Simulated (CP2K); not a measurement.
Runs of CP2K 2026.2 on AgO. It takes space group F-43m (No. 216, cubic). The conventional cell has a = 4.816 Å, b = 4.816 Å, c = 4.816 Å, α = 90.00°, β = 90.00°, γ = 90.00°. Ag (site symmetry -43m) is surrounded by 4 O at 2.09 Å. O (site symmetry -43m) has 4 Ag at 2.09 Å as nearest neighbours. 

```tsv
level	potentials or basis	cell	smearing	gap on the mesh (eV)	pressure (GPa)
PBE	POTENTIAL_UZH Ag GTH-PBE-q11, O GTH-PBE-q6; TZVP-MOLOPT-PBE-GTH basis	the cell as VASP's run set it	gaussian 0.1 eV	none	18.9
LDA	GTH_POTENTIALS Ag GTH-PADE-q11, O GTH-PADE-q6; TZVP-MOLOPT-PBE-GTH basis	as given	gaussian 0.05 eV	none	(a)
PBE	POTENTIAL_UZH Ag GTH-PBE-q11, O GTH-PBE-q6; TZVP-MOLOPT-PBE-GTH basis	as given	gaussian 0.1 eV	none	18.9
RPBE	POTENTIAL_UZH Ag GTH-PBE-q11, O GTH-PBE-q6; TZVP-MOLOPT-PBE-GTH basis	as given	gaussian 0.05 eV	none	22.3
```

Alike in all rows: task single point; no spin polarisation; k mesh 10 × 10 × 10.

Fill in the values left out.

(a) 7.7.

Caveats: the basis of atomic orbitals isn't converged, which shifts pressures, moduli and gaps; an odd number of electrons without spin polarisation forces a metal; a magnetic or distorted state may lie lower; so large a pressure means that the cell lies far from this level's equilibrium, or that cutoff or potentials fall short (some runs); the potentials were made for another functional, which shifts forces and pressure (some runs).

A k mesh can miss the band edges, and the runs leave out spin-orbit coupling on Ag.

A gap of «none» marks a metal or a gap under the smearing width.

Wall-clock times with 2 atoms in the input: LDA single point, 3.6 min; PBE single point (2 runs), 3.2 to 4 min each; RPBE single point, 3.7 min. They ran on one thread of Intel Xeon at 2.7 GHz. Launch command: `OMP_NUM_THREADS=1 cp2k.psmp -i ago_scf.inp -o ago_scf.out`. This isn't a like-for-like benchmark. The hosts were shared with other jobs, which can slow a run.
